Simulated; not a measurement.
Zone-centre modes in TiSi2

The calculation used DFT PBEsol, scalar-relativistic, plane waves, PAW. The runs took a 420 eV cutoff, a Γ-centred 14×14×14 mesh and Gaussian smearing (0.15 eV). No spin polarisation.

Reference structure (relaxed at this level):

```
Ti Si
1.0
     0.00000    4.09106    4.24805
     2.38088    0.00000    4.24805
     2.38088    4.09106    0.00000
Ti Si
2 4
Cartesian
  3.5713 6.1366 6.3721
  2.3809 4.0911 4.2480
  1.1904 0.7050 2.1240
  1.1904 3.3860 2.1240
  2.3809 1.3405 4.2480
  2.3809 6.8416 4.2480
```

Harmonic modes by finite displacements of 0.02 Å, without the LO–TO term.

Problem. At this geometry, is the structure stable against these modes?

Solution. Yes: no mode is imaginary beyond 10 cm⁻¹, and only the three translations lie near zero.

Problem. List the wavenumbers in cm⁻¹.

Solution. 0, 0, 0, 189, 196, 213, 243, 256, 266, 270, 283, 304, 320, 348, 376, 393, 416, 442.

Cost: 1 run of about 14 core-minutes, on Intel Xeon 6975P-C (Granite Rapids) (shared hosts).